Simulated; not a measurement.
Crystal: BaMn2P2.

```xyz
5
Lattice="-2.0185 2.0185 6.5305 2.0185 -2.0185 6.5305 2.0185 2.0185 -6.5305" Properties=species:S:1:pos:R:3 pbc="T T T"
Ba    0.0000    0.0000    0.0000
Mn    2.0185    0.0000    3.2652
Mn    0.0000    2.0185    3.2652
P     0.0000    0.0000    8.3982
P     0.0000    0.0000    4.6628
```

* Program: an electronic-structure code
* Task: relaxation of cell and atoms
* Functional: RPBE
* Potentials or basis: built-in PAW
* Cutoff: 420 eV (not typed: the program's choice for these potentials)
* k mesh: 9 × 9 × 9
* Occupations: fermi-dirac, width 0.05 eV
* Spin: collinear spin, ferromagnetic start
* Starting moments: [0.0, 4.0, 4.0, 0.0, 0.0] μB

At the start: volume 21.29 Å³/atom.

Task: How do energy, volume and symmetry change on relaxing?

Result: It ends after 9 steps and the volume is 19.09 Å³/atom (-10.3 %); space group I4/mmm (No. 139, to 0.05 Å); moment 3.06 μB per cell.

The path:
| step | energy change (eV) | largest force (eV/Å) | volume (Å³) |
| --- | --- | --- | --- |
| 1 | 0.0000 | 1.0878 | 106.43 |
| 2 | -0.2368 | 0.7033 | 104.89 |
| 3 | -0.3616 | 1.1189 | 100.01 |
| 4 | -0.4580 | 0.0810 | 101.40 |
| 5 | -0.5144 | 0.1300 | 98.97 |
| 6 | -0.5478 | 0.0058 | 95.04 |
| 7 | -0.5483 | 0.0019 | 95.50 |
| 8 | -0.5483 | 0.0003 | 95.45 |
| 9 | -0.5465 | 0.0005 | 95.45 |

Final structure:
```xyz
5
Lattice="-1.9149 1.9149 6.5078 1.9149 -1.9149 6.5078 1.9149 1.9149 -6.5078" Properties=species:S:1:pos:R:3 pbc="T T T"
Ba    0.0000    0.0000    0.0000
Mn    1.9149    0.0000    3.2539
Mn    0.0000    1.9149    3.2539
P     0.0000    0.0000    8.4915
P     0.0000    0.0000    4.5242
```

Caveat: the plane-wave basis is chosen anew once the cell has moved, so the energies of steps on either side of that aren't comparable; the volume moved by -10 % from the deposited cell, more than functionals usually miss; only a ferromagnetic start was run, and an antiferromagnetic order may lie lower in energy; the PAW data sets come from PBE, with cores solved anew for the run's functional, which leaves a small shift of forces and pressure.

The RPBE cell relaxation behind this (5 atoms in its input) took 6.9 min (wall time) on 2 threads of Intel Xeon at 2.5 GHz (Skylake/Cascade Lake), with a peak memory of 0.75 GiB. The command was `dft run input.yaml --threads 2 --pin off --max-ram 5632MiB --backend cpu --events-out ev --progress --plain --runs-dir out`. The host was shared, so the time is rough. The program was a development build.
